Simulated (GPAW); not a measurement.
# CeSb (Fm-3m) in GPAW: convergence with density grid spacing (A)

Aim: find how far density grid spacing (A) must go before the results for CeSb settle, at r2SCAN. This setting moves, with any that are tied to it; all else stays.

Program: GPAW 26.7.0. These are calculated values, not measurements. Logs are shortened: lines on timing, memory, paths and dates and some standing lists are left out, and cuts for length are marked. The log counts tension as positive stress, the text compression.

**1. The structure**

The structure is cubic, space group Fm-3m (No. 225). The conventional cell has a = 6.399 Å, b = 6.399 Å, c = 6.399 Å, α = 90.00°, β = 90.00°, γ = 90.00°. Around Ce (site symmetry m-3m) lie 6 Sb at 3.20 Å. Sb (site symmetry m-3m) is surrounded by 6 Ce at 3.20 Å.

**2. With density grid spacing (A) 0.24**

Input file run.py:

```python
from ase import Atoms
from ase.dft.bandgap import bandgap
from ase.io import write
from ase.units import GPa
from gpaw import GPAW, PW

atoms = Atoms(['Ce', 'Sb'],
              cell=[[0.0, 3.1995, 3.1995],
                    [3.1995, 0.0, 3.1995],
                    [3.1995, 3.1995, 0.0]],
              scaled_positions=[[0.0, 0.0, 0.0],
                                [0.5, 0.5, 0.5]],
              pbc=True)
atoms.set_initial_magnetic_moments([1.0, 0.0])

calc = GPAW(mode=PW(800),
            h=0.24,
            xc='MGGA_X_R2SCAN+MGGA_C_R2SCAN',
            kpts={'size': (6, 6, 6), 'gamma': True},
            occupations={'name': 'fermi-dirac', 'width': 0.05},
            nbands=27,
            convergence={'density': 1e-05, 'energy': 1e-05},
            maxiter=100,
            txt='gpaw.txt')
atoms.calc = calc
energy = atoms.get_potential_energy()
forces = atoms.get_forces()
stress = atoms.get_stress()
calc.write('gs.gpw')
write('result.traj', atoms)
print(f'Energy: {energy:.6f} eV')
print('Forces (eV/A):')
print(forces.round(4))
print('Stress (GPa):', (stress / GPa).round(3))
print('Moments:', calc.get_magnetic_moments().round(3))
print('Fermi level:', round(calc.get_fermi_level(), 4), 'eV')
print(f'Gap: {bandgap(calc)[0]:.4f} eV, direct: {bandgap(calc, direct=True)[0]:.4f} eV')
```

Potentials or basis: GPAW PAW data sets (gpaw-data 1.2.1), pw.

Command:

```
OMP_NUM_THREADS=1 python run.py
```

gpaw.txt:

```text
__  _  _
 | _ |_)|_||  |
 |__||  | ||/\| - 26.7.0

Input parameters:
  mode=PW(ecut=800.0),
  convergence={'density': 1e-05, 'energy': 1e-05},
  h=0.24,
  kpts=MonkhorstPack(size=(6, 6, 6), gamma=True),
  maxiter=100,
  nbands=27,
  occupations=Occupations(name='fermi-dirac', width=0.05),
  xc=XC(name='MGGA_X_R2SCAN+MGGA_C_R2SCAN')

Diagonalizing LCAO Hamiltonian
Converting LCAO to pw mode

                 Sb

       Ce

Atoms  # Å, Bohr magnetons
|   | symbol |        x |        y |        z |    initial magnetic moments |
|---|--------|----------|----------|----------|-----------------------------|
| 0 |     Ce | 0.000000 | 0.000000 | 0.000000 | ( 0.0000,  0.0000,  1.0000) |
| 1 |     Sb | 3.199500 | 3.199500 | 3.199500 | ( 0.0000,  0.0000,  0.0000) |

Unit cell  # Å
| periodic |        x |        y |        z |  lengths |    angles |
|----------|----------|----------|----------|----------|-----------|
|      yes | 0.000000 | 3.199500 | 3.199500 | 4.524776 | 60.000000 |
|      yes | 3.199500 | 0.000000 | 3.199500 | 4.524776 | 60.000000 |
|      yes | 3.199500 | 3.199500 | 0.000000 | 4.524776 | 60.000000 |

Number of symmetries: 48
Symmetry operations  # r_c * U_cc + t_c -> r_c
|    | kind |            matrix            |
|----|------|------------------------------|
|  0 |  σ   |  1, 0, 0,  1, 0,-1,  1,-1, 0 |
|  1 |  C2  |  1, 0, 0,  1,-1, 0,  1, 0,-1 |
|  2 |  E   |  1, 0, 0,  0, 1, 0,  0, 0, 1 |
|  3 |  σ   |  1, 0, 0,  0, 0, 1,  0, 1, 0 |
|  4 |  C4  |  1, 0,-1,  1, 0, 0,  1,-1, 0 |
|  5 |  S6  |  1, 0,-1,  1,-1, 0,  1, 0, 0 |
|  6 |  σ   |  1, 0,-1,  0, 1,-1,  0, 0,-1 |
|  7 |  C3  |  1, 0,-1,  0, 0,-1,  0, 1,-1 |
|  8 |  S6  |  1,-1, 0,  1, 0, 0,  1, 0,-1 |
|  9 |  C4  |  1,-1, 0,  1, 0,-1,  1, 0, 0 |
| 10 |  C3  |  1,-1, 0,  0,-1, 1,  0,-1, 0 |
| 11 |  σ   |  1,-1, 0,  0,-1, 0,  0,-1, 1 |
| 12 |  σ   |  0, 1, 0,  1, 0, 0,  0, 0, 1 |
[... 193 lines left out ...]
|iter:  21| |  -41.733981 | -5.81 | -3.81 |  +0.9105|
|iter:  22| |  -41.733875 | -6.64 | -4.34 |  +0.9105|
|iter:  23| |  -41.733901c| -7.34 | -4.75 |  +0.9105|
|iter:  24| |  -41.733932c| -7.61c| -4.72 |  +0.9105|
|iter:  25| |  -41.733925c| -7.61c| -5.17c|  +0.9105|

Converged in 25 steps
Energy contributions relative to reference atoms: (reference = -417385.880913)

Energy contributions:
  Kinetic:         -12.301267
  Coulomb:          11.807532
  Zero:             -0.586859
  External:          0.000000
  Xc:              -40.620814
  Entropy:          -0.065035
  Spinorbit:         0.000000
  ----------------------------
  Free energy:     -41.766443
  Extrapolated:    -41.733925

dipole moment: (-40.763080, -40.763080, -40.763080)  # |e|*Ang

Total magnetic moment: (0.000000, 0.000000, 0.910488)

Local magnetic moments
|        x |        y |         z |
|----------|----------|-----------|
| 0.000000 | 0.000000 |  0.797455 |  # Ce   0
| 0.000000 | 0.000000 | -0.031180 |  # Sb   1

Fermi level: 8.256
Eigenvalues  # (at kpt = [0.000, 0.000, 0.000])
| band index |      eig [eV] | occ [0-1] |      eig [eV] | occ [0-1] |
|------------|---------------|-----------|---------------|-----------|
|          0 |       -28.154 |     1.000 |       -27.661 |     1.000 |
|        ... |               |           |               |           |
|          6 |       -10.365 |     1.000 |        -9.977 |     1.000 |
|          7 |       -10.365 |     1.000 |        -9.977 |     1.000 |
|          8 |       -10.364 |     1.000 |        -9.977 |     1.000 |
|          9 |        -1.717 |     1.000 |        -1.725 |     1.000 |
|         10 |         7.453 |     1.000 |         7.684 |     1.000 |
|         11 |         7.453 |     1.000 |         7.684 |     1.000 |
|         12 |         7.453 |     1.000 |         7.684 |     1.000 |
|         13 |         8.156 |     0.881 |         9.294 |     0.000 |
|         14 |         8.497 |     0.008 |         9.294 |     0.000 |
|         15 |         8.497 |     0.008 |         9.294 |     0.000 |
|         16 |         8.497 |     0.008 |         9.305 |     0.000 |
|         17 |         9.088 |     0.000 |         9.336 |     0.000 |
|         18 |         9.088 |     0.000 |         9.336 |     0.000 |
|         19 |         9.088 |     0.000 |         9.336 |     0.000 |
|         20 |         9.752 |     0.000 |         9.846 |     0.000 |
|        ... |               |           |               |           |
|         26 |        15.099 |     0.000 |        15.429 |     0.000 |

No gap
No difference between direct/indirect transitions

Forces  # eV/Ang
|        x |        y |        z |
|----------|----------|----------|
|  0.00000 | -0.00000 | -0.00000 |  # Ce   0
| -0.00000 |  0.00000 |  0.00000 |  # Sb   1

Stress tensor  # eV/Ang^3
|        x |         y |         z |
|----------|-----------|-----------|
| 0.001144 |  0.000000 |  0.000000 |
| 0.000000 |  0.001144 | -0.000000 |
| 0.000000 | -0.000000 |  0.001144 |

# Writing to gs.gpw (mode='')
```

It took 2.8 min on 1 thread of Arm Neoverse V1, shared host; peak memory 1.1 GiB.

What came out:

| Quantity | Value |
| --- | --- |
| Free energy | -41.7664 eV |
| Pressure | -0.2 GPa |
| Band gap on the k mesh | none (metal or under the smearing width) |
| Net moment | 0.91 μB per cell |
| Site moments | Ce +0.80; Sb -0.03 μB |

**3. With density grid spacing (A) 0.2**

Edit run.py of step 2 so:

```diff
@@ -16,3 +16,3 @@
 calc = GPAW(mode=PW(800),
-            h=0.24,
+            h=0.2,
             xc='MGGA_X_R2SCAN+MGGA_C_R2SCAN',
```

Potentials or basis: GPAW PAW data sets (gpaw-data 1.2.1), pw.

Command:

```
OMP_NUM_THREADS=1 python run.py
```

It took 4.9 min on 1 thread of Arm Neoverse V1, shared host; peak memory 1.1 GiB.

Results:

| Quantity | Value |
| --- | --- |
| Free energy | -41.7664 eV |
| Pressure | -0.2 GPa |
| Band gap on the k mesh | none (metal or under the smearing width) |
| Net moment | 0.91 μB per cell |
| Site moments | Ce +0.80; Sb -0.03 μB |

**4. With density grid spacing (A) 0.17**

Edit run.py of step 3 so:

```diff
@@ -16,3 +16,3 @@
 calc = GPAW(mode=PW(800),
-            h=0.2,
+            h=0.17,
             xc='MGGA_X_R2SCAN+MGGA_C_R2SCAN',
```

Command:

```
OMP_NUM_THREADS=1 python run.py
```

Wall time 7 min (1 thread of Arm Neoverse V1, shared host); peak memory 1.1 GiB.

Results:

```
Free energy            : -41.7664 eV
Pressure               : -0.2 GPa
Band gap on the k mesh : none (metal or under the smearing width)
Net moment             : 0.91 μB per cell
Site moments           : Ce +0.80; Sb -0.03 μB
```

**5. With density grid spacing (A) 0.15**

Edit run.py of step 4 so:

```diff
@@ -16,3 +16,3 @@
 calc = GPAW(mode=PW(800),
-            h=0.17,
+            h=0.15,
             xc='MGGA_X_R2SCAN+MGGA_C_R2SCAN',
```

Command:

```
OMP_NUM_THREADS=1 python run.py
```

It took 6.8 min on 1 thread of Arm Neoverse V1, shared host; peak memory 1.1 GiB.

It converged, with:

* Free energy: -41.7663 eV
* Pressure: -0.2 GPa
* Band gap on the k mesh: none (metal or under the smearing width)
* Net moment: 0.91 μB per cell
* Site moments: Ce +0.80; Sb -0.03 μB

**6. With density grid spacing (A) 0.13**

Edit run.py of step 5 so:

```diff
@@ -16,3 +16,3 @@
 calc = GPAW(mode=PW(800),
-            h=0.15,
+            h=0.13,
             xc='MGGA_X_R2SCAN+MGGA_C_R2SCAN',
```

Potentials or basis: GPAW PAW data sets (gpaw-data 1.2.1), pw.

Command:

```
OMP_NUM_THREADS=1 python run.py
```

Run time: 14 min. Hardware: 1 thread of Arm Neoverse V1, shared host; peak memory 1.2 GiB.

Results (log left out):

```
Free energy            : -41.7663 eV
Pressure               : -0.2 GPa
Band gap on the k mesh : none (metal or under the smearing width)
Net moment             : 0.91 μB per cell
Site moments           : Ce +0.80; Sb -0.03 μB
```

**7. With density grid spacing (A) 0.11**

Edit run.py of step 6 so:

```diff
@@ -16,3 +16,3 @@
 calc = GPAW(mode=PW(800),
-            h=0.13,
+            h=0.11,
             xc='MGGA_X_R2SCAN+MGGA_C_R2SCAN',
```

Command:

```
OMP_NUM_THREADS=1 python run.py
```

Run time: 5.6 min. Hardware: 1 thread of Arm Neoverse V1, shared host.

The run was cut off at its time limit.

**8. Result**

| density grid spacing (A) | energy less the tightest run, at zero smearing (meV/atom) | SCF cycles | CPU time (s) | peak memory (GiB) |
| --- | --- | --- | --- | --- |
| 0.24 | -0.06 | 25 | 170 | 1.1 |
| 0.2 | -0.06 | 24 | 300 | 1.1 |
| 0.17 | -0.06 | 25 | 420 | 1.1 |
| 0.15 | 0.00 | 24 | 410 | 1.1 |
| 0.13 | 0.00 | 24 | 810 | 1.2 |
| 0.11 | timed out after 330 s | - | - | - |

Against the tightest run, the energy stays within 1 meV/atom from 0.24 on. The tightest run that finished is the yardstick and may itself not be fully converged.

Caveats: one-centre terms of the f shell are cut off; the magnetic or orbital state may not be the lowest; the PAW data sets were made with another functional, which shifts forces and pressure a little; spin-orbit coupling is left out, which moves the levels of the heavy elements; without U or exact exchange the f levels are misplaced, which can close gaps and shift moments and volumes.
